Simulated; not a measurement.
# HgS (Fm-3m): a series of runs

One crystal, HgS, is run at these levels: BLYP, LDA; tasks: band structure.

Program: an electronic-structure code. These are calculated values, not measurements. Logs are shortened: lines on timing, memory, paths and dates and some standing lists are left out, and cuts for length are marked.

**1. The structure**

Symmetry: Fm-3m, No. 225, cubic system. The conventional cell has a = 5.582 Å, b = 5.582 Å, c = 5.582 Å, α = 90.00°, β = 90.00°, γ = 90.00°. Around Hg (site symmetry m-3m) lie 6 S at 2.79 Å. S (site symmetry m-3m) has 6 Hg at 2.79 Å as nearest neighbours.

Measurements of this composition are mostly on another form, of space group No. 152.

**2. Band structure, BLYP**

Input file input.yaml:

```yaml
crystal:
  lattice:
    - [0.0, 2.790765, 2.790765]
    - [2.790765, 0.0, 2.790765]
    - [2.790765, 2.790765, 0.0]
  atoms:
    - { symbol: Hg, position: [0.0, 0.0, 0.0] }
    - { symbol: S, position: [0.5, 0.5, 0.5] }
kpoints:
  mp_grid: { grid: [8, 8, 8] }
  band_path:
    path:
      - [0.0, 0.0, 0.0]
      - [0.5, 0.0, 0.5]
      - [0.5, 0.25, 0.75]
      - [0.375, 0.375, 0.75]
      - [0.0, 0.0, 0.0]
      - [0.5, 0.5, 0.5]
      - [0.625, 0.25, 0.625]
      - [0.5, 0.25, 0.75]
    npoints: 8
scf:
  occupations: { method: fermi_dirac, width: 0.05 }
hamiltonian:
  xc: blyp
  pseudopotentials: { kind: all_electron, lapw: { basis_error: 0.001 } }
output:
  forces: true
  stress: true
  eigenvalues: true
```

Potentials or basis: all-electron LAPW, scalar-relativistic.

On the command line:

```
> dft run input.yaml --threads 1 --pin off --max-ram 3072MiB --backend cpu --events-out ev --progress --plain --runs-dir out
```

Standard output:

```text
Warning: RAYON_NUM_THREADS=1 ignored (pool sized by the plan → 1); use --threads N
LAPW: plane waves up to 7.296 Å⁻¹, error target 1.0e-3 eV per atom; small_component_spin mean_spin; S in spheres of 1.217 Å, 14 of its electrons in bands, Dirac shells []; Hg in spheres of 1.574 Å, 34 of its electrons in bands, Dirac shells [] (how accurate: hamiltonian.pseudopotentials.lapw.basis_error, Limitations)
Engine: dft, aarch64-unknown-linux-gnu
Pseudopotentials: kind: all_electron
Pseudopotential: Hg, LAPW, valence charge 34, lapw/all_electron/scalar/gaussian/Hg, Koelling and Harmon's equation, gaussian nucleus
Pseudopotential: S, LAPW, valence charge 14, lapw/all_electron/scalar/gaussian/S, Koelling and Harmon's equation, gaussian nucleus
Functional definition: BLYP
  parameter beta = 0.0042
  parameter a = 0.04918
  parameter b = 0.132
  parameter c = 0.2533
  parameter d = 0.349
  exchange = b88_x(beta = beta)
  correlation = lyp_c(a = a, b = b, c = c, d = d)
Crystal: 2 atoms, lattice volume = 43.471 Å³
Basis set: ecut = 202.78819858587724 eV, 283 PW (Γ), exchange–correlation at level 2
Bands: 29, of which v1, the nominal top of the filled ones, is band 24 counted from 1 (23 counted from 0)
Symmetry: 48 space group operations
Space group: Fm-3m (ITA 225), of the structure as read, at distance tolerance 3.5e-5 Å
k-points: 29 of 512
Non-local potential: Hg, projectors of the file, none
Non-local potential: S, projectors of the file, none
Initial density: superposition of atomic densities (chi_scale 0.1, normalization cell, long waves kept (reshape's long-wave potential 0.00 eV rms))
Initial wavefunctions: plane waves of lowest kinetic energy (no species holds an atomic orbital)
Functional: x = b88, c = lyp
iter 1 solved again at ethr=2.57e-3 eV; its pass at ethr=1.00e-1 eV (dr2=1.23e0 eV) is discarded
SCF iter   1: F=—  HF=-544724.805297 eV  |F-HF|=—  |Δ(HF+E_count)|=         —  Δρ=3.74e-2  dr2=1.24e0  ethr=2.57e-3  ⟨swp⟩=2.0  Hψ=5270  notcnv=0
preconditioner: auto → LDOS  [metal: Δε(μ)=0.069 eV  Ē_g=11.917 eV  σ=0.050 eV  W_gap=0.33  n_scr=14 (ndim 8)  ℏωp=23.9 eV  f_vac=0.064  D(μ)=1.21/eV (n_scr^D=8)  β→1.0]
iter 2 solved again at ethr=1.88e-4 eV; its pass at ethr=2.57e-3 eV (dr2=9.02e-2 eV) is discarded
SCF iter   2: F=—  HF=-544724.350488 eV  |F-HF|=—  |Δ(HF+E_count)|=   4.55e-1  Δρ=1.07e-2  dr2=9.01e-2  ethr=1.88e-4  ⟨swp⟩=2.0  Hψ=4357  notcnv=0  defer=1
SCF iter   3: F=—  HF=-544724.317050 eV  |F-HF|=—  |Δ(HF+E_count)|=   3.34e-2  Δρ=2.16e-3  dr2=3.84e-3  ethr=1.88e-4  ⟨swp⟩=2.1  Hψ=2583  notcnv=0
SCF iter   4: F=—  HF=-544724.314744 eV  |F-HF|=—  |Δ(HF+E_count)|=   2.31e-3  Δρ=2.47e-4  dr2=3.07e-5  ethr=7.99e-6  ⟨swp⟩=2.1  Hψ=2454  notcnv=0
SCF iter   5: F=—  HF=-544724.314166 eV  |F-HF|=—  |Δ(HF+E_count)|=   5.79e-4  Δρ=1.11e-4  dr2=4.30e-6  ethr=6.39e-8  ⟨swp⟩=3.0  Hψ=2649  notcnv=0
SCF iter   6: F=—  HF=-544724.314156 eV  |F-HF|=—  |Δ(HF+E_count)|=   9.90e-6  Δρ=4.35e-5  dr2=5.03e-7  ethr=8.96e-9  ⟨swp⟩=2.0  Hψ=2441  notcnv=0
SCF iter   7: F=-544724.314157 eV  HF=-544724.314157 eV  |F-HF|=3.38e-8  |Δ(HF+E_count)|=   1.18e-6  Δρ=7.00e-6  dr2=9.63e-9  ethr=1.05e-9  ⟨swp⟩=3.0  Hψ=2585  notcnv=0
SCF 1 converged in 7 iterations: F = -544724.314157 eV  dr2 = 9.63e-9
NSCF: frozen V_eff on 57 k-points
SCF converged after 7 iterations
Free energy (F): -544724.314157 eV
Harris-Foulkes:  -544724.314157 eV  (|F-HF|=3.38e-8)
Internal energy: -544724.305266 eV  (E = F + TS)
E sigma→0 (E₀):  -544724.309712 eV
Entropy (-TS):   -0.008891 eV (-4.445 meV/atom)
Fermi energy:    12.740080 eV
--- Per-component energies (eV) ---
  E_band       = -2692.735706
  E_kinetic    = 621704.319770
  E_xc         = -10865.559343
  E_electrostatic = -1155563.065694  (all electrons and nuclei)
  E_smearing   = -0.008891  (= −TS)
  E_closure    = 0.000000  (closes the sum)
  E_atoms      = -544721.226521  (free atoms, spherical and without spin; not in F)
  Σ components = -544724.314157   (vs F -544724.314157, Δ=0.00e0)
  Basis errors (estimates in eV, not in F): energy 5.5e-4 per atom: plane waves 5.2e-4 (2.9e-4 summed), levels above the bands 2.2e-92, relativity 5.5e-7, radial functions 2.4e-5, core shells 2.0e-7; eigenvalues (radial functions only) 6.8e-6; not estimated: angular momenta, meshes, grids; target (lapw.basis_error) 1.0e-3; muffin-tin radii S 1.217 Å, Hg 1.574 Å
--- Forces (eV/Å), atoms counted from 1 ---
  atom   1  Hg    -0.00000000     0.00000000    -0.00000000
  atom   2  S      0.00000000     0.00000000     0.00000000
  max |Σ_I F_I| component: 1.31e-30 eV/Å
--- Stress (GPa, compression-positive) ---
        4.788957       0.000000       0.000000
        0.000000       4.788957      -0.000000
        0.000000      -0.000000       4.788957
  P = ⅓ Tr σ = 4.7890 GPa (47.890 kbar)
--- Band table (eV; the first three rows and the last of 29) ---
  k-point 0: bands = ["-192.4287", "-137.4177", "-137.4177", "-137.4177", "-101.4335", "-79.2800", "-79.2776", "-79.2776", "-79.2776", "-79.2757", "-79.2757", "-79.2757", "-49.8319", "-49.8319", "-49.8319", "-0.3899", "6.5571", "6.5571", "6.5571", "6.5628", "6.5628", "11.5119", "11.5119", "11.5119", "11.8063", "22.4824", "22.4824", "22.4824", "23.6188"]
  k-point 1: bands = ["-192.4287", "-137.4178", "-137.4177", "-137.4177", "-101.4335", "-79.2800", "-79.2776", "-79.2776", "-79.2776", "-79.2757", "-79.2757", "-79.2757", "-49.8321", "-49.8319", "-49.8319", "-0.2608", "6.4684", "6.4684", "6.5209", "6.6018", "6.6018", "10.0321", "11.6971", "11.6971", "13.3541", "20.8242", "21.7194", "21.7194", "23.2027"]
  k-point 2: bands = ["-192.4287", "-137.4178", "-137.4177", "-137.4177", "-101.4335", "-79.2800", "-79.2776", "-79.2776", "-79.2776", "-79.2757", "-79.2757", "-79.2757", "-49.8327", "-49.8320", "-49.8320", "0.0847", "6.2615", "6.2615", "6.3500", "6.7105", "6.7105", "8.7456", "12.1492", "12.1492", "14.8549", "18.9238", "20.1089", "20.1089", "23.4836"]
  k-point 28: bands = ["-192.4287", "-137.4177", "-137.4177", "-137.4177", "-101.4335", "-79.2800", "-79.2776", "-79.2776", "-79.2776", "-79.2757", "-79.2757", "-79.2757", "-49.8330", "-49.8330", "-49.8326", "0.6407", "6.1976", "6.5100", "6.5100", "6.9732", "7.3582", "9.1477", "9.5937", "9.5937", "14.8154", "19.1029", "20.2655", "20.2655", "25.1998"]
```

Wall time 8.5 s (1 thread of Arm Neoverse V2, shared host); peak memory 0.28 GiB.

Results:

* Free energy: -544724.3142 eV
* Pressure: 4.8 GPa
* Band gap along the path: none (metal or under the smearing width)

Levels at the corners of the path, in eV from the Fermi level:
```
point  band 21  band 22  band 23  band 24  band 25  band 26  band 27  band 28
    Γ    -6.18    -1.23    -1.23    -1.23    -0.93     9.74     9.74     9.74
    X    -5.20    -4.20    -2.40    -2.40    -1.70     7.00     9.05    10.49
    W    -5.38    -3.59    -3.15    -3.15     2.08     6.36     7.53     7.53
    K    -5.56    -4.02    -3.51    -1.44     0.79     6.54     8.10     8.41
    Γ    -6.18    -1.23    -1.23    -1.23    -0.93     9.74     9.74     9.74
    L    -5.87    -4.84     0.11     0.11     3.37     4.58     5.68     5.68
    U    -5.56    -4.02    -3.51    -1.44     0.79     6.54     8.10     8.41
    W    -5.38    -3.59    -3.15    -3.15     2.08     6.36     7.53     7.53
```

Caveat: spin-orbit coupling is left out, which moves the levels of the heavy elements.

**3. Band structure, LDA, spin-orbit coupling, no magnetisation**

input.yaml: that of step 2 with these lines changed.

```diff
@@ -9,3 +9,3 @@
 kpoints:
-  mp_grid: { grid: [8, 8, 8] }
+  mp_grid: { grid: [6, 6, 6] }
   band_path:
@@ -20,3 +20,3 @@
       - [0.5, 0.25, 0.75]
-    npoints: 8
+    npoints: 12
 scf:
@@ -24,4 +24,7 @@
 hamiltonian:
-  xc: blyp
+  xc: lda
   pseudopotentials: { kind: all_electron, lapw: { basis_error: 0.001 } }
+magnetization:
+  noncollinear: true
+  spin_orbit: true
 output:
```

Potentials or basis: all-electron LAPW, relativistic spinors.

On the command line:

```
> dft run input.yaml --threads 1 --pin off --max-ram 3072MiB --backend cpu --events-out ev --progress --plain --runs-dir out
```

Standard output:

```text
Warning: RAYON_NUM_THREADS=1 ignored (pool sized by the plan → 1); use --threads N
LAPW: plane waves up to 7.292 Å⁻¹, error target 1.0e-3 eV per atom; Dirac's equation on spinors; S in spheres of 1.216 Å, 14 of its electrons in bands; Hg in spheres of 1.574 Å, 34 of its electrons in bands (how accurate: hamiltonian.pseudopotentials.lapw.basis_error, Limitations)
[... 2 set-up lines as earlier in the session ...]
Pseudopotential: Hg, LAPW, valence charge 34, lapw/all_electron/dirac/gaussian/Hg, Dirac's equation, gaussian nucleus
Pseudopotential: S, LAPW, valence charge 14, lapw/all_electron/dirac/gaussian/S, Dirac's equation, gaussian nucleus
Functional definition: SPW92
  exchange = slater_x
  correlation = pw_c
non-collinear run that drives no moment, with spin-orbit: no starting moment large enough to seed its density (crystal.atoms[].spin), no starting occupations that ask for one, no magnetisation constraint and no magnetic field, so the semilocal B_xc is pinned to zero
Crystal: 2 atoms, lattice volume = 43.471 Å³
Basis set: ecut = 202.5984927693121 eV, 283 PW (Γ), exchange–correlation at level 2
Bands: 58, of which v1, the nominal top of the filled ones, is band 48 counted from 1 (47 counted from 0)
Symmetry: 48 space group operations + 48 with time reversal
Magnetic group: BNS 225.117 (UNI 1619), of the structure as read, at distance tolerance 3.5e-5 Å
k-points: 16 of 216
[... 4 set-up lines as earlier in the session ...]
Functional: x = slater, c = lda
iter 1 solved again at ethr=1.85e-3 eV; its pass at ethr=1.00e-1 eV (dr2=8.90e-1 eV) is discarded
SCF iter   1: F=—  HF=-545443.255854 eV  |F-HF|=—  |Δ(HF+E_count)|=         —  Δρ=3.19e-2  dr2=8.91e-1  dr2_m=0.00e0 (ungated)  ethr=1.85e-3  |M|=0.00e0 ∫|m|=0.00e0 μB  β_m=0.30  ⟨swp⟩=2.0  Hψ=5816  notcnv=0
preconditioner: auto → none  [insulator: Δε(μ)=0.143 eV  Ē_g=11.631 eV  σ=0.050 eV  W_gap=0.57  n_scr=14 (ndim 8)  ℏωp=23.9 eV  f_vac=0.076  D(μ)=0.54/eV (n_scr^D=0)  ε∞_Penn≈5.2]
iter 2 solved again at ethr=7.87e-5 eV; its pass at ethr=1.85e-3 eV (dr2=3.78e-2 eV) is discarded
SCF iter   2: F=—  HF=-545442.851118 eV  |F-HF|=—  |Δ(HF+E_count)|=   4.05e-1  Δρ=8.33e-3  dr2=3.77e-2  dr2_m=0.00e0 (ungated)  ethr=7.87e-5  |M|=0.00e0 ∫|m|=0.00e0 μB  β_m=0.33  ⟨swp⟩=2.0  Hψ=4830  notcnv=0
preconditioner: auto → Kerker (q_TF=auto, 2.774 Å⁻¹)  [metal: Δε(μ)=0.053 eV  Ē_g=11.984 eV  σ=0.050 eV  W_gap=0.26  n_scr=14 (ndim 8)  ℏωp=23.9 eV  f_vac=0.079  D(μ)=2.38/eV (n_scr^D=14)]
spin=Noncollinear: Kerker preconditioning applied to the charge; magnetization (m_x, m_y, m_z) channels mix plain (no charge-response kernel on spin).
SCF iter   3: F=—  HF=-545442.832987 eV  |F-HF|=—  |Δ(HF+E_count)|=   1.81e-2  Δρ=5.25e-3  dr2=1.16e-2  dr2_m=0.00e0 (ungated)  ethr=7.86e-5  |M|=0.00e0 ∫|m|=0.00e0 μB  β_m=0.49  ⟨swp⟩=2.0  Hψ=2720  notcnv=0
SCF iter   4: F=—  HF=-545442.826080 eV  |F-HF|=—  |Δ(HF+E_count)|=   6.91e-3  Δρ=1.66e-3  dr2=9.04e-4  dr2_m=0.00e0 (ungated)  ethr=2.42e-5  |M|=0.00e0 ∫|m|=0.00e0 μB  β_m=0.50  ⟨swp⟩=2.0  Hψ=2728  notcnv=0
SCF iter   5: F=—  HF=-545442.826097 eV  |F-HF|=—  |Δ(HF+E_count)|=   1.72e-5  Δρ=9.08e-4  dr2=3.12e-4  dr2_m=0.00e0 (ungated)  ethr=1.88e-6  |M|=0.00e0 ∫|m|=0.00e0 μB  β_m=0.72  ⟨swp⟩=2.0  Hψ=2720  notcnv=0
SCF iter   6: F=—  HF=-545442.826189 eV  |F-HF|=—  |Δ(HF+E_count)|=   9.16e-5  Δρ=2.13e-4  dr2=2.02e-5  dr2_m=0.00e0 (ungated)  ethr=6.50e-7  |M|=0.00e0 ∫|m|=0.00e0 μB  β_m=0.80  ⟨swp⟩=2.0  Hψ=2720  notcnv=0
SCF iter   7: F=—  HF=-545442.826193 eV  |F-HF|=—  |Δ(HF+E_count)|=   3.96e-6  Δρ=7.72e-5  dr2=3.57e-6  dr2_m=0.00e0 (ungated)  ethr=4.21e-8  |M|=0.00e0 ∫|m|=0.00e0 μB  β_m=0.90  ⟨swp⟩=2.0  Hψ=2720  notcnv=0
SCF iter   8: F=—  HF=-545442.826192 eV  |F-HF|=—  |Δ(HF+E_count)|=   4.23e-7  Δρ=2.71e-5  dr2=4.84e-7  dr2_m=0.00e0 (ungated)  ethr=7.43e-9  |M|=0.00e0 ∫|m|=0.00e0 μB  β_m=0.95  ⟨swp⟩=2.0  Hψ=2720  notcnv=0
SCF iter   9: F=-545442.826192 eV  HF=-545442.826192 eV  |F-HF|=3.14e-9  |Δ(HF+E_count)|=   4.26e-8  Δρ=8.49e-6  dr2=4.63e-8  dr2_m=0.00e0 (ungated)  ethr=1.01e-9  |M|=0.00e0 ∫|m|=0.00e0 μB  ⟨swp⟩=2.0  Hψ=2720  notcnv=0
SCF 1 converged in 9 iterations: F = -545442.826192 eV  dr2 = 4.63e-8
NSCF: frozen V_eff on 85 k-points
SCF converged after 9 iterations
Magnetization: |M| = 0.0000 μB,  M = (+0.0000, +0.0000, +0.0000) μB
Absolute magnetization: 0.0000 μB (∫|m|)
  site 0: m = (+0.0000, +0.0000, +0.0000) μB, |m| = 0.0000 μB  (R = 1.57 Å)
  site 1: m = (+0.0000, +0.0000, +0.0000) μB, |m| = 0.0000 μB  (R = 1.22 Å)
Free energy (F): -545442.826192 eV
Harris-Foulkes:  -545442.826192 eV  (|F-HF|=3.14e-9)
Internal energy: -545442.807540 eV  (E = F + TS)
E sigma→0 (E₀):  -545442.816866 eV
Entropy (-TS):   -0.018653 eV (-9.326 meV/atom)
Fermi energy:    12.082807 eV
--- Per-component energies (eV) ---
  E_band       = -2730.008218
  E_kinetic    = 626996.255045
  E_xc         = -10537.410297
  E_electrostatic = -1161901.652288  (all electrons and nuclei)
  E_smearing   = -0.018653  (= −TS)
  E_closure    = 0.000000  (closes the sum)
  E_atoms      = -545437.044669  (free atoms, spherical and without spin; not in F)
  Σ components = -545442.826192   (vs F -545442.826192, Δ=0.00e0)
  Basis errors (estimates in eV, not in F): energy 3.3e-4 per atom: plane waves 3.1e-4 (1.8e-4 summed), levels above the bands 9.2e-91, relativity 8.8e-9, radial functions 1.0e-5, core shells 2.2e-7; eigenvalues (radial functions only) 5.8e-6; not estimated: angular momenta, meshes, grids; target (lapw.basis_error) 1.0e-3; muffin-tin radii S 1.216 Å, Hg 1.574 Å
--- Forces (eV/Å), atoms counted from 1 ---
  atom   1  Hg     0.00000000     0.00000000     0.00000000
  atom   2  S     -0.00000000     0.00000000    -0.00000000
  max |Σ_I F_I| component: 2.10e-29 eV/Å
--- Stress (GPa, compression-positive) ---
       -7.606450       0.000000       0.000000
        0.000000      -7.606450       0.000000
        0.000000       0.000000      -7.606450
  P = ⅓ Tr σ = -7.6065 GPa (-76.065 kbar)
--- Band table (eV; the first three rows and the last of 16) ---
  k-point 0: bands = ["-192.3716", "-192.3716", "-138.9272", "-138.9272", "-137.6674", "-137.6674", "-137.6674", "-137.6674", "-101.9996", "-101.9996", "-82.2181", "-82.2181", "-82.2166", "-82.2166", "-82.2166", "-82.2166", "-78.0213", "-78.0213", "-78.0199", "-78.0199", "-78.0199", "-78.0199", "-78.0190", "-78.0190", "-64.1151", "-64.1151", "-45.6335", "-45.6335", "-45.6335", "-45.6335", "-1.0999", "-1.0999", "4.7934", "4.7934", "4.7934", "4.7934", "6.5812", "6.5812", "6.5835", "6.5835", "6.5835", "6.5835", "10.6272", "10.6272", "10.8706", "10.8706", "10.8706", "10.8706", "10.9881", "10.9881", "20.9746", "20.9746", "21.4451", "21.4451", "21.4451", "21.4451", "21.6854", "21.6854"]
  k-point 1: bands = ["-192.3716", "-192.3716", "-138.9272", "-138.9272", "-137.6674", "-137.6674", "-137.6674", "-137.6674", "-101.9996", "-101.9996", "-82.2181", "-82.2181", "-82.2166", "-82.2166", "-82.2166", "-82.2166", "-78.0213", "-78.0213", "-78.0199", "-78.0199", "-78.0199", "-78.0199", "-78.0190", "-78.0190", "-64.1152", "-64.1152", "-45.6340", "-45.6340", "-45.6336", "-45.6336", "-0.8667", "-0.8667", "4.7424", "4.7424", "4.7793", "4.7793", "6.3960", "6.3960", "6.5647", "6.5647", "6.5783", "6.5783", "8.7881", "8.7881", "11.0737", "11.0737", "11.1696", "11.1696", "13.1123", "13.1123", "18.7753", "18.7753", "19.9658", "19.9658", "20.6205", "20.6205", "22.0715", "22.0715"]
  k-point 2: bands = ["-192.3716", "-192.3716", "-138.9272", "-138.9272", "-137.6674", "-137.6674", "-137.6674", "-137.6674", "-101.9995", "-101.9995", "-82.2181", "-82.2181", "-82.2166", "-82.2166", "-82.2166", "-82.2166", "-78.0213", "-78.0213", "-78.0199", "-78.0199", "-78.0199", "-78.0199", "-78.0190", "-78.0190", "-64.1153", "-64.1153", "-45.6350", "-45.6350", "-45.6338", "-45.6338", "-0.3100", "-0.3100", "4.6238", "4.6238", "4.6700", "4.6700", "5.9030", "5.9030", "6.4526", "6.4526", "6.5802", "6.5802", "7.6248", "7.6248", "11.7964", "11.7964", "11.8246", "11.8246", "14.6584", "14.6584", "16.9266", "16.9266", "17.9381", "17.9381", "18.7034", "18.7034", "22.6754", "22.6754"]
  k-point 15: bands = ["-192.3716", "-192.3716", "-138.9272", "-138.9272", "-137.6674", "-137.6674", "-137.6674", "-137.6674", "-101.9995", "-101.9995", "-82.2181", "-82.2181", "-82.2166", "-82.2166", "-82.2166", "-82.2166", "-78.0213", "-78.0213", "-78.0199", "-78.0199", "-78.0199", "-78.0199", "-78.0190", "-78.0190", "-64.1154", "-64.1154", "-45.6354", "-45.6354", "-45.6348", "-45.6348", "-0.0541", "-0.0541", "4.7313", "4.7313", "5.2413", "5.2413", "6.2917", "6.2917", "6.6818", "6.6818", "7.2979", "7.2979", "8.2714", "8.2714", "8.5470", "8.5470", "9.2068", "9.2068", "13.1025", "13.1025", "18.6684", "18.6684", "19.2263", "19.2263", "19.9620", "19.9620", "23.3509", "23.3509"]
```

Run time: 64 s. Hardware: 1 thread of Arm Neoverse V2, shared host; peak memory 0.42 GiB.

What came out:

* Free energy: -545442.8262 eV
* Pressure: -7.6 GPa
* Band gap along the path: none (metal or under the smearing width)

Levels at the corners of the path, in eV from the Fermi level:
| point | band 46 | band 47 | band 48 | band 49 | band 50 | band 51 |
| --- | --- | --- | --- | --- | --- | --- |
| Γ | -1.21 | -1.21 | -1.21 | -1.09 | -1.09 | 8.89 |
| X | -2.65 | -2.40 | -2.40 | -1.83 | -1.83 | 6.56 |
| W | -3.35 | -3.21 | -3.21 | 2.05 | 2.05 | 5.85 |
| K | -3.65 | -1.52 | -1.52 | 0.66 | 0.66 | 6.11 |
| Γ | -1.21 | -1.21 | -1.21 | -1.09 | -1.09 | 8.89 |
| L | 0.06 | 0.16 | 0.16 | 2.77 | 2.77 | 4.57 |
| U | -3.65 | -1.52 | -1.52 | 0.66 | 0.66 | 6.11 |
| W | -3.35 | -3.21 | -3.21 | 2.05 | 2.05 | 5.85 |

Caveat: the k mesh is thin for a metal, which can move the energy by tens of meV per atom.
